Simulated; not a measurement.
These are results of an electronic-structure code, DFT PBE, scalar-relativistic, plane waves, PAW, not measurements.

Plane waves to 420 eV, a k mesh through Γ of 8×8×8 on the computed 4-atom cell and Gaussian smearing (0.10 eV); no spin polarisation.

```
Y In
1.0
     4.64071    0.00000    0.00000
     0.00000    4.64071    0.00000
     0.00000    0.00000    4.50271
Y In
1 3
Cartesian
  0.0000 0.0000 -0.0639
  0.0000 2.3204 2.1986
  2.3204 0.0000 2.1986
  2.3204 2.3204 0.1694
```

(1) Is this geometry at equilibrium? Which atom feels the largest force?

(2) Give all forces and the stress.

Answers

(1) It isn't. Atom 4 (In) feels (0.00, 0.00, -0.79) eV/Å, 0.792 eV/Å in size.

(2)
```csv
atom,Fx,Fy,Fz
Y1,0.000,0.000,0.044
In2,0.000,0.000,0.374
In3,0.000,0.000,0.374
In4,0.000,0.000,-0.792
```
Stress (GPa, compression positive):
```
2.14 0.00 0.00
0.00 2.14 0.00
0.00 0.00 4.13
```

The PBE single point behind this (4 atoms in its input) took 21 s of wall time on one thread (processor not recorded). The program was a development build.
